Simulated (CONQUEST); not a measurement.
The system is ZnSe (Stilleite).

```
Se Zn
1.0
     4.00760    0.00000    0.00000
     0.00000    4.00760    0.00000
     0.00000    0.00000    5.66760
Se Zn
2 2
Direct
  0.49962 0.99841 0.75082
  0.99962 0.49841 0.25082
  0.49894 0.49972 0.49108
  0.99894 0.99972 0.99108
```

The cell isn't the ideal one: atoms moved at random, drawn with an rms of 0.05 Å.

Base run:

```yaml
Program: CONQUEST 1.3
Functional: PBE
Potentials_or_basis: PseudoDojo NC PBE, SZ, linear scaling with L range 20 bohr, grid cutoff 120 Ha
Occupations: none (density matrix without k points)
Spin: no spin polarisation
```

Its results: pressure 12.4 GPa; largest force 0.401 eV/Å.

Q: After a change of settings the same cell gave: pressure 14.1 GPa; largest force 0.395 eV/Å. Which change was it?
A. potentials or basis from PseudoDojo NC PBE, SZ, linear scaling with L range 20 bohr, grid cutoff 120 Ha to PseudoDojo NC PBE, SZ, linear scaling with L range 16 bohr, grid cutoff 120 Ha
B. potentials or basis from PseudoDojo NC PBE, SZ, linear scaling with L range 20 bohr, grid cutoff 120 Ha to PseudoDojo NC PBE, SZ, grid cutoff 120 Ha; occupations from none (density matrix without k points) to fermi-dirac, width 0.05 eV
C. potentials or basis from PseudoDojo NC PBE, SZ, linear scaling with L range 20 bohr, grid cutoff 120 Ha to PseudoDojo NC PBE, SZ, linear scaling with L range 18 bohr, grid cutoff 120 Ha
D. potentials or basis from PseudoDojo NC PBE, SZ, linear scaling with L range 20 bohr, grid cutoff 120 Ha to PseudoDojo NC PBE, SZ, linear scaling with L range 14 bohr, grid cutoff 120 Ha

A: D.

Caveats: the atomic basis is small; the density matrix is cut off at a finite range, which raises the energy and shifts forces and pressure; the basis of atomic orbitals isn't converged, which shifts pressures, moduli and gaps.

Timing: 5 timed runs behind this (PBE single point) took 10 s to 5.8 min of wall time each (median 2.9 min), on one thread of Intel Xeon 6975P-C (Granite Rapids). Launch command: `OMP_NUM_THREADS=1 Conquest`. The hosts were shared, so the times are rough.
